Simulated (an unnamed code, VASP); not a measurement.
**CsBr: VASP beside the unnamed code**

Contents of INCAR:

```
SYSTEM = CsBr
  PREC = Accurate
  ENCUT = 520
  EDIFF = 1E-6
  ISMEAR = 0
  SIGMA = 0.05
  LREAL = .FALSE.
  LASPH = .TRUE.
  NELM = 100
  ALGO = Normal
  ISIF = 2
  LWAVE = .FALSE.
  LCHARG = .FALSE.
  GGA = PE
  NBANDS = 15
```

Contents of KPOINTS:

```
Automatic mesh
0
G
  6 6 6
  0 0 0
```

POSCAR

```
CsBr
1.0
    4.2860000000     -0.0428600000      0.0000000000
   -0.0428600000      4.2860000000      0.0000000000
    0.0000000000      0.0000000000      4.2860000000
Cs Br
1 1
Direct
    0.0000000000      0.0000000000      0.0000000000
    0.5000000000      0.5000000000      0.5000000000
```

Input for the unnamed code:

```yaml
crystal:
  lattice:
    - [4.286, -0.04286, 0.0]
    - [-0.04286, 4.286, 0.0]
    - [0.0, 0.0, 4.286]
  atoms:
    - { symbol: Cs, position: [0.0, 0.0, 0.0] }
    - { symbol: Br, position: [0.5, 0.5, 0.5] }
basis:
  ecutwfc: 420
kpoints:
  mp_grid: { grid: [6, 6, 6] }
hamiltonian:
  xc: pbe
scf:
  occupations: { method: gaussian, width: 0.05 }
output:
  forces: true
  stress: true
  eigenvalues: true
```

Change from the starting cell: strain -0.0200 x Voigt [0, 0, 0, 0, 0, 1], atoms carried along.

Alike in both runs: task single point; functional PBE; k mesh 6 × 6 × 6; occupations gaussian, width 0.05 eV; no spin polarisation.

|  | VASP | unnamed code |
| --- | --- | --- |
| version | VASP 6.6.1 | unnamed code |
| potentials or method | VASP PAW PBE potentials, release 64 (Cs_sv, Br) | scalar-relativistic, plane waves, PAW |
| plane-wave cutoff (eV) | 520 | 420 |
| valence electrons in the cell | 16 | 16 |

|  | VASP | unnamed code | unnamed code less VASP |
| --- | --- | --- | --- |
| gap on the k mesh at the Fermi level (eV) | 4.51 | 4.52 | +0.010 |
| least direct gap on the mesh (eV) | 4.51 | 4.52 | +0.010 |
| pressure (GPa) | 1.1 | 1.1 | -0.05 |
| largest component of the traceless stress (GPa) | 0.16 | 0.16 | -0.004 |

Caveats: spin-orbit coupling is left out, which moves the levels of the heavy elements.

Run times:

|  | VASP | unnamed code |
| --- | --- | --- |
| wall time | not given | 3.6 s |
| run on | 1 core | 1 thread |
| processor | AMD EPYC 9R45 (Zen 5) | not recorded |
| launch command | `mpirun -np 1 vasp_std > vasp.out` | `dft run input.yaml --threads 1 --pin off --max-ram 1228MiB --backend cpu --events-out ev --progress --plain --runs-dir out` |

Each time is that of a single run on a shared host, so it is rough. A run may also have computed things that aren't shown. The unnamed code was a development build. These times show the scale of the cost.
